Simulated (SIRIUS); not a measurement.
Set up this calculation in SIRIUS 7.12.0, as the native input.

* Task: band structure
* Functional: LDA
* Potentials or basis: all-electron FP-LAPW
* Cutoff: 276 eV
* Basis: apw+lo standard
* k mesh: 10 × 10 × 10
* Occupations: fermi-dirac, width 0.05 eV
* Spin: no spin polarisation
* Muffin tin radii: Mg 2.29, O 1.6, Zn 2.4 bohr
* Basis cutoff (gk_cutoff): 4.5 1/bohr
* Cutoff of density and potential (pw_cutoff): 23 1/bohr
* lmax of the basis: 12
* lmax of density and potential: 8
* Valence relativity: iora
* Core states: Mg 1s, O 1s, Zn 1s2s2p
* Local orbitals (radial functions): Mg 12, O 10, Zn 13
* Reference energy of the basis: 0.17 Ha
* Smallest sphere radius times basis cutoff: 7.2
* Start of the SCF: LDA density

The system is MgZnO2.

```
CELL_PARAMETERS angstrom
1.52181 0.87862 4.94647
-1.52181 0.87862 4.94647
0.00000 -1.75724 4.94647
ATOMIC_POSITIONS crystal
Zn 0.50000 0.50000 0.50000
Mg 0.00000 0.00000 0.00000
O 0.74709 0.74709 0.74709
O 0.25291 0.25291 0.25291
```

The cell comes from a database or a generator and needn't be the stable form of this composition.

These files were run (other wordings do the same):

sirius.json

```json
{
  "control": {
    "processing_unit": "cpu",
    "std_evp_solver_name": "lapack",
    "gen_evp_solver_name": "lapack",
    "verbosity": 2,
    "print_forces": true,
    "ortho_rf": true,
    "use_second_variation": true,
    "rmt_max": 3.0,
    "num_bands_to_print": 24,
    "save_wf": true
  },
  "parameters": {
    "electronic_structure_method": "full_potential_lapwlo",
    "xc_functionals": ["XC_LDA_X", "XC_LDA_C_PW"],
    "core_relativity": "dirac",
    "valence_relativity": "iora",
    "num_fv_states": 30,
    "smearing": "fermi_dirac",
    "smearing_width": 0.0018374661,
    "pw_cutoff": 23,
    "gk_cutoff": 4.5,
    "lmax_apw": 12,
    "lmax_rho": 8,
    "lmax_pot": 8,
    "num_mag_dims": 0,
    "auto_rmt": 0,
    "ngridk": [10, 10, 10],
    "shiftk": [0, 0, 0],
    "num_dft_iter": 80,
    "energy_tol": 1e-07,
    "density_tol": 1e-05,
    "use_symmetry": true
  },
  "settings": {"tol_ne": 1e-10},
  "iterative_solver": {"type": "exact"},
  "mixer": {"type": "anderson", "beta": 0.5, "max_history": 8},
  "unit_cell": {
    "lattice_vectors": [
      [2.8758116592, 1.6603506355, 9.3474737418],
      [-2.8758116592, 1.6603506355, 9.3474737418],
      [0.0, -3.3207012711, 9.3474737418]
    ],
    "atom_types": ["Mg", "O", "Zn"],
    "atom_files": {"Mg": "Mg.json", "O": "O.json", "Zn": "Zn.json"},
    "atoms": {
      "Mg": [[0.0, 0.0, 0.0]],
      "O": [[0.747087, 0.747087, 0.747087], [0.252913, 0.252913, 0.252913]],
      "Zn": [[0.5, 0.5, 0.5]]
    }
  }
}
```

Mg.json

```json
{
  "name": "magnesium",
  "symbol": "Mg",
  "number": 12,
  "mass": 24.305,
  "rmin": 1e-06,
  "rmt": 2.29,
  "nrmt": 800,
  "rinf": 17.32,
  "core": "1s",
  "valence": [
    {"basis": [{"enu": -0.03, "dme": 0, "n": 0, "auto": 0}, {"enu": -0.03, "dme": 1, "n": 0, "auto": 0}]},
    {"l": 0, "n": 1, "basis": [{"enu": 0.07, "dme": 0, "n": 0, "auto": 0}]},
    {"l": 1, "n": 2, "basis": [{"enu": 0.07, "dme": 0, "n": 0, "auto": 0}]},
    {"l": 2, "n": 3, "basis": [{"enu": 0.07, "dme": 0, "n": 0, "auto": 0}]},
    {"l": 3, "n": 4, "basis": [{"enu": 0.07, "dme": 0, "n": 0, "auto": 0}]}
  ],
  "lo": [
    {"l": 0, "basis": [{"enu": 0.07, "dme": 0, "n": 0, "auto": 0}, {"enu": 0.07, "dme": 1, "n": 0, "auto": 0}]},
    {
      "l": 0,
      "basis": [{"enu": -2.6661, "dme": 0, "n": 2, "auto": 1}, {"enu": -2.6661, "dme": 1, "n": 2, "auto": 1}]
    },
    {
      "l": 0,
      "basis": [{"enu": -2.6661, "dme": 1, "n": 2, "auto": 1}, {"enu": 0.07, "dme": 0, "n": 0, "auto": 0}]
    },
    {"l": 0, "basis": [{"enu": 0.07, "dme": 0, "n": 0, "auto": 0}, {"enu": 3.121, "dme": 0, "n": 0, "auto": 0}]},
    {"l": 1, "basis": [{"enu": 0.07, "dme": 0, "n": 0, "auto": 0}, {"enu": 0.07, "dme": 1, "n": 0, "auto": 0}]},
    {
      "l": 1,
      "basis": [{"enu": -1.4716, "dme": 0, "n": 2, "auto": 1}, {"enu": -1.4716, "dme": 1, "n": 2, "auto": 1}]
    },
    {
      "l": 1,
      "basis": [{"enu": -1.4716, "dme": 1, "n": 2, "auto": 1}, {"enu": 0.07, "dme": 0, "n": 0, "auto": 0}]
    },
    {"l": 1, "basis": [{"enu": 0.07, "dme": 0, "n": 0, "auto": 0}, {"enu": 3.5787, "dme": 0, "n": 0, "auto": 0}]},
    {"l": 2, "basis": [{"enu": 0.07, "dme": 0, "n": 0, "auto": 0}, {"enu": 0.07, "dme": 1, "n": 0, "auto": 0}]},
    {"l": 2, "basis": [{"enu": 0.07, "dme": 1, "n": 0, "auto": 0}, {"enu": 0.07, "dme": 2, "n": 0, "auto": 0}]},
    {"l": 2, "basis": [{"enu": 0.07, "dme": 0, "n": 0, "auto": 0}, {"enu": 3.0448, "dme": 0, "n": 0, "auto": 0}]},
    {"l": 3, "basis": [{"enu": 0.07, "dme": 0, "n": 0, "auto": 0}, {"enu": 0.07, "dme": 1, "n": 0, "auto": 0}]}
  ],
  "free_atom": [... radial grid and density of the free atom, the start of the SCF ...]
}
```

O.json

```json
{
  "name": "oxygen",
  "symbol": "O",
  "number": 8,
  "mass": 15.9994,
  "rmin": 1e-06,
  "rmt": 1.6,
  "nrmt": 800,
  "rinf": 11.55,
  "core": "1s",
  "valence": [
    {"basis": [{"enu": -0.03, "dme": 0, "n": 0, "auto": 0}, {"enu": -0.03, "dme": 1, "n": 0, "auto": 0}]},
    {"l": 0, "n": 1, "basis": [{"enu": -0.1471, "dme": 0, "n": 0, "auto": 0}]},
    {"l": 1, "n": 2, "basis": [{"enu": 0.07, "dme": 0, "n": 0, "auto": 0}]},
    {"l": 2, "n": 3, "basis": [{"enu": 0.07, "dme": 0, "n": 0, "auto": 0}]},
    {"l": 3, "n": 4, "basis": [{"enu": 0.07, "dme": 0, "n": 0, "auto": 0}]}
  ],
  "lo": [
    {
      "l": 0,
      "basis": [{"enu": -0.1471, "dme": 0, "n": 0, "auto": 0}, {"enu": -0.1471, "dme": 1, "n": 0, "auto": 0}]
    },
    {
      "l": 0,
      "basis": [{"enu": -0.1471, "dme": 1, "n": 0, "auto": 0}, {"enu": -0.1471, "dme": 2, "n": 0, "auto": 0}]
    },
    {
      "l": 0,
      "basis": [{"enu": -0.1471, "dme": 0, "n": 0, "auto": 0}, {"enu": 4.5403, "dme": 0, "n": 0, "auto": 0}]
    },
    {"l": 1, "basis": [{"enu": 0.07, "dme": 0, "n": 0, "auto": 0}, {"enu": 0.07, "dme": 1, "n": 0, "auto": 0}]},
    {"l": 1, "basis": [{"enu": 0.07, "dme": 1, "n": 0, "auto": 0}, {"enu": 0.07, "dme": 2, "n": 0, "auto": 0}]},
    {"l": 1, "basis": [{"enu": 0.07, "dme": 0, "n": 0, "auto": 0}, {"enu": 5.4606, "dme": 0, "n": 0, "auto": 0}]},
    {"l": 2, "basis": [{"enu": 0.07, "dme": 0, "n": 0, "auto": 0}, {"enu": 0.07, "dme": 1, "n": 0, "auto": 0}]},
    {"l": 2, "basis": [{"enu": 0.07, "dme": 1, "n": 0, "auto": 0}, {"enu": 0.07, "dme": 2, "n": 0, "auto": 0}]},
    {"l": 2, "basis": [{"enu": 0.07, "dme": 0, "n": 0, "auto": 0}, {"enu": 6.1638, "dme": 0, "n": 0, "auto": 0}]},
    {"l": 3, "basis": [{"enu": 0.07, "dme": 0, "n": 0, "auto": 0}, {"enu": 0.07, "dme": 1, "n": 0, "auto": 0}]}
  ],
  "free_atom": [... radial grid and density of the free atom, the start of the SCF ...]
}
```

Zn.json

```json
{
  "name": "zinc",
  "symbol": "Zn",
  "number": 30,
  "mass": 65.38,
  "rmin": 1e-06,
  "rmt": 2.4,
  "nrmt": 800,
  "rinf": 14.28,
  "core": "1s2s2p",
  "valence": [
    {"basis": [{"enu": -0.03, "dme": 0, "n": 0, "auto": 0}, {"enu": -0.03, "dme": 1, "n": 0, "auto": 0}]},
    {"l": 0, "n": 1, "basis": [{"enu": 0.07, "dme": 0, "n": 0, "auto": 0}]},
    {"l": 1, "n": 2, "basis": [{"enu": 0.07, "dme": 0, "n": 0, "auto": 0}]},
    {"l": 2, "n": 3, "basis": [{"enu": 0.042, "dme": 0, "n": 0, "auto": 0}]},
    {"l": 3, "n": 4, "basis": [{"enu": 0.07, "dme": 0, "n": 0, "auto": 0}]}
  ],
  "lo": [
    {"l": 0, "basis": [{"enu": 0.07, "dme": 0, "n": 0, "auto": 0}, {"enu": 0.07, "dme": 1, "n": 0, "auto": 0}]},
    {
      "l": 0,
      "basis": [{"enu": -4.4169, "dme": 0, "n": 3, "auto": 1}, {"enu": -4.4169, "dme": 1, "n": 3, "auto": 1}]
    },
    {
      "l": 0,
      "basis": [{"enu": -4.4169, "dme": 1, "n": 3, "auto": 1}, {"enu": 0.07, "dme": 0, "n": 0, "auto": 0}]
    },
    {"l": 0, "basis": [{"enu": 0.07, "dme": 0, "n": 0, "auto": 0}, {"enu": 2.8478, "dme": 0, "n": 0, "auto": 0}]},
    {"l": 1, "basis": [{"enu": 0.07, "dme": 0, "n": 0, "auto": 0}, {"enu": 0.07, "dme": 1, "n": 0, "auto": 0}]},
    {
      "l": 1,
      "basis": [{"enu": -2.7579, "dme": 0, "n": 3, "auto": 1}, {"enu": -2.7579, "dme": 1, "n": 3, "auto": 1}]
    },
    {
      "l": 1,
      "basis": [{"enu": -2.7579, "dme": 1, "n": 3, "auto": 1}, {"enu": 0.07, "dme": 0, "n": 0, "auto": 0}]
    },
    {"l": 1, "basis": [{"enu": 0.07, "dme": 0, "n": 0, "auto": 0}, {"enu": 3.2644, "dme": 0, "n": 0, "auto": 0}]},
    {"l": 2, "basis": [{"enu": 0.042, "dme": 0, "n": 0, "auto": 0}, {"enu": 0.042, "dme": 1, "n": 0, "auto": 0}]},
    {"l": 2, "basis": [{"enu": 0.042, "dme": 1, "n": 0, "auto": 0}, {"enu": 0.042, "dme": 2, "n": 0, "auto": 0}]},
    {
      "l": 2,
      "basis": [{"enu": 0.042, "dme": 0, "n": 0, "auto": 0}, {"enu": 2.7503, "dme": 0, "n": 0, "auto": 0}]
    },
    {"l": 3, "basis": [{"enu": 0.07, "dme": 0, "n": 0, "auto": 0}, {"enu": 0.07, "dme": 1, "n": 0, "auto": 0}]},
    {"l": 3, "basis": [{"enu": 0.07, "dme": 0, "n": 0, "auto": 0}, {"enu": 3.0908, "dme": 0, "n": 0, "auto": 0}]}
  ],
  "free_atom": [... radial grid and density of the free atom, the start of the SCF ...]
}
```

sirius_start.json

```json
{
  "control": {
    "processing_unit": "cpu",
    "std_evp_solver_name": "lapack",
    "gen_evp_solver_name": "lapack",
    "verbosity": 1,
    "print_forces": false,
    "ortho_rf": true,
    "use_second_variation": true,
    "rmt_max": 3.0,
    "num_bands_to_print": 24,
    "save_wf": false
  },
  "parameters": {
    "electronic_structure_method": "full_potential_lapwlo",
    "xc_functionals": ["XC_LDA_X", "XC_LDA_C_PW"],
    "core_relativity": "dirac",
    "valence_relativity": "iora",
    "num_fv_states": 30,
    "smearing": "fermi_dirac",
    "smearing_width": 0.0055123983,
    "pw_cutoff": 23,
    "gk_cutoff": 3.6,
    "lmax_apw": 12,
    "lmax_rho": 8,
    "lmax_pot": 8,
    "num_mag_dims": 0,
    "auto_rmt": 0,
    "ngridk": [4, 4, 4],
    "shiftk": [0, 0, 0],
    "num_dft_iter": 30,
    "energy_tol": 0.01,
    "density_tol": 0.05,
    "use_symmetry": true
  },
  "settings": {"tol_ne": 1e-10},
  "iterative_solver": {"type": "exact"},
  "mixer": {"type": "anderson", "beta": 0.5, "max_history": 8},
  "unit_cell": {
    "lattice_vectors": [
      [2.8758116592, 1.6603506355, 9.3474737418],
      [-2.8758116592, 1.6603506355, 9.3474737418],
      [0.0, -3.3207012711, 9.3474737418]
    ],
    "atom_types": ["Mg", "O", "Zn"],
    "atom_files": {"Mg": "Mg.json", "O": "O.json", "Zn": "Zn.json"},
    "atoms": {
      "Mg": [[0.0, 0.0, 0.0]],
      "O": [[0.747087, 0.747087, 0.747087], [0.252913, 0.252913, 0.252913]],
      "Zn": [[0.5, 0.5, 0.5]]
    }
  }
}
```

sirius_bands.json

```json
{
  "control": {
    "processing_unit": "cpu",
    "std_evp_solver_name": "lapack",
    "gen_evp_solver_name": "lapack",
    "verbosity": 2,
    "print_forces": true,
    "ortho_rf": true,
    "use_second_variation": true,
    "rmt_max": 3.0,
    "num_bands_to_print": 24,
    "save_wf": true
  },
  "parameters": {
    "electronic_structure_method": "full_potential_lapwlo",
    "xc_functionals": ["XC_LDA_X", "XC_LDA_C_PW"],
    "core_relativity": "dirac",
    "valence_relativity": "iora",
    "num_fv_states": 30,
    "smearing": "fermi_dirac",
    "smearing_width": 0.0018374661,
    "pw_cutoff": 23,
    "gk_cutoff": 4.5,
    "lmax_apw": 12,
    "lmax_rho": 8,
    "lmax_pot": 8,
    "num_mag_dims": 0,
    "auto_rmt": 0,
    "ngridk": [10, 10, 10],
    "shiftk": [0, 0, 0],
    "num_dft_iter": 80,
    "energy_tol": 1e-07,
    "density_tol": 1e-05,
    "use_symmetry": true
  },
  "settings": {"tol_ne": 1e-10},
  "iterative_solver": {"type": "exact"},
  "mixer": {"type": "anderson", "beta": 0.5, "max_history": 8},
  "unit_cell": {
    "lattice_vectors": [
      [2.8758116592, 1.6603506355, 9.3474737418],
      [-2.8758116592, 1.6603506355, 9.3474737418],
      [0.0, -3.3207012711, 9.3474737418]
    ],
    "atom_types": ["Mg", "O", "Zn"],
    "atom_files": {"Mg": "Mg.json", "O": "O.json", "Zn": "Zn.json"},
    "atoms": {
      "Mg": [[0.0, 0.0, 0.0]],
      "O": [[0.747087, 0.747087, 0.747087], [0.252913, 0.252913, 0.252913]],
      "Zn": [[0.5, 0.5, 0.5]]
    }
  },
  "kpoints_rel": {
    "G": [0.0, 0.0, 0.0],
    "B": [0.8122994307, 0.5, 0.1877005693],
    "B1": [0.5, 0.1877005693, -0.1877005693],
    "F": [0.5, 0.5, 0.0],
    "L": [0.5, 0.0, 0.0],
    "P": [0.8122994307, 0.3438502846, 0.3438502846],
    "P1": [0.6561497154, 0.6561497154, 0.1877005693],
    "Q": [0.6561497154, 0.3438502846, 0.0],
    "X": [0.3438502846, 0.0, -0.3438502846],
    "Z": [0.5, 0.5, 0.5]
  },
  "kpoints_path": ["G", "L", "B1"]
}
```

Potentials or basis: all-electron FP-LAPW, apw+lo standard.

Run with:

```bash
$ OMP_NUM_THREADS=1 sirius.scf --input=sirius_start.json --output=start.json
$ OMP_NUM_THREADS=1 sirius.scf --input=sirius.json --output=output.json --task=1
$ OMP_NUM_THREADS=1 sirius.scf --input=sirius_bands.json --output=bands_out.json --task=2
```

It gave:

```yaml
Largest_force: 0.292 eV/Å
Band_gap_on_the_k_mesh: 2.34 eV, indirect (least direct gap 2.67 eV)
Band_gap_along_the_path: 2.66 eV, indirect (least direct gap 2.67 eV)
All_electrons_inside_the_program's_atomic_spheres: Zn 28.94; Mg 10.80; O 7.14 (radii Mg 2.29, O 1.6, Zn 2.4 bohr)
```

Wall time 8.6 min on 1 thread of Arm Neoverse V2, with other jobs on the host, peak memory 1.5 GiB.
